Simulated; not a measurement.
Input and command of a calculation (plane waves; scalar-relativistic PAW potentials unless the input names others):

```yaml
crystal:
  lattice:
    - [0.0, 2.10497664, 2.28039136]
    - [2.10497664, 0.0, 2.28039136]
    - [2.10497664, 2.10497664, 0.0]
  atoms:
    - { symbol: W, position: [0.0, 0.0, 0.0] }
    - { symbol: C, position: [0.5, 0.5, 0.5] }
basis:
  ecutwfc: 500
kpoints:
  mp_grid: { grid: [18, 18, 18], kspacing: 0.3 }
hamiltonian:
  xc: r2scan
scf:
  occupations: { method: gaussian, width: 0.15 }
  max_iter: 100
output:
  forces: true
  eigenvalues: true
  stress: true
```

```bash
dft run input.yaml --threads 1 --pin off --max-ram 2560MiB --backend cpu --events-out ev --progress --plain --runs-dir out
```

Task: What will the program do with this input?

Result: The program refuses it, because of a mesh typed together with a spacing (kpoints.mp_grid.kspacing: not typed → 0.3). Without that key it is accepted.

Abridged log:
```
Error: invalid value for `kpoints.mp_grid.kspacing`: mutually exclusive with `grid` — set one or the other
```

Cost: 1 run of about 0.005 core-minutes, on Intel Xeon Processor @ 2.70GHz (shared hosts).